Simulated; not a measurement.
Clean, relaxed (100) surface of TaN, space group Fm-3m (No. 225) (top face towards +c; atoms held fixed, by place in the list: 1, 2, 3, 4):

```xyz
8
Lattice="3.1088 0.0000 0.0000 0.0000 3.1088 0.0000 0.0000 0.0000 23.5948" Properties=species:S:1:pos:R:3 pbc="T T T"
Ta    0.0000    0.0000    8.5000
N     1.5544    1.5544    8.5000
Ta    1.5544    1.5544   10.6983
N     0.0000    0.0000   10.6983
Ta    0.0000    0.0000   13.0174
N     1.5544    1.5544   12.8932
Ta    1.5544    1.5544   14.9782
N     0.0000    0.0000   15.3410
```

These are results of DFT r2SCAN, scalar-relativistic, plane waves, PAW, not measurements. Plane waves to 500 eV, a k mesh through Γ of 9×9×1 on the computed 8-atom cell and Gaussian smearing (0.10 eV); no spin polarisation. The cell repeats along c with a dipole correction in the vacuum.

CH is adsorbed on the top face, one adsorbate per 9.7 Å², and relaxed from 2 starting sites (fractions of a and b). The adsorption energy is E(slab + adsorbate) − E(slab) − E(free adsorbate, spin-polarised where open-shell). Heights count from the highest slab atom after relaxation. Δφ is the top face's. Δp counts per cell along +c. Bonded neighbours lie within 1.25 times the sum of covalent radii (1.35 for H) and, on that scale, within 12 % of the closest. With the adsorbate the cell is lengthened along c to keep the vacuum.

```json
{"start": "top (N) at (0.00, 0.00)", "ends at": "(0.00, 0.00), 1 bonded neighbour (N), largest slab move 1.0 Å", "E_ads (eV)": "-2.50", "height (Å)": "1.23", "shortest contact": "C–N 1.23 Å", "Δφ (eV)": "-1.45", "Δp (e·Å)": "+0.067", "whole?": "yes"}
{"start": "hollow (N-N) at (0.00, 0.50)", "ends at": "(0.00, 0.50), 2 bonded neighbours (Ta), largest slab move 0.7 Å", "E_ads (eV)": "-4.88", "height (Å)": "1.44", "shortest contact": "C–Ta 2.12 Å", "Δφ (eV)": "+1.37", "Δp (e·Å)": "-0.094", "whole?": "yes"}
```

Among the sites tried, the lowest end comes from the hollow (N-N) at (0.00, 0.50) start; other sites may lie lower.

Each end is the local minimum or symmetric point that its start leads to. Where slab atoms move by over 1 Å the face has restacked or been rebuilt, which that row's energy includes. The slab is only 6.6 Å thick, so the energies aren't converged with thickness.

For at least one of the starts the bottom face's work function also shifts by over 0.1 eV: the slab is too thin to screen the adsorbate, so the work functions aren't converged with thickness.

Spin polarisation was left out, and a magnetic state may lie lower.

The reference crystal is the rock-salt form of TaN, which isn't its usual structure.

Wall-clock times, where recorded: r2SCAN cell relaxation (2 atoms), 24 s on one thread; r2SCAN relaxation (4 runs, 2 to 10 atoms), 42 s to 5.9 min each on 2 to 4 threads. They ran on AMD EPYC 9R45 (Zen 5) or Arm Neoverse V1 (where recorded). The times give a sense of scale, and aren't a controlled comparison. Some hosts were shared with other jobs. The program was a development build.
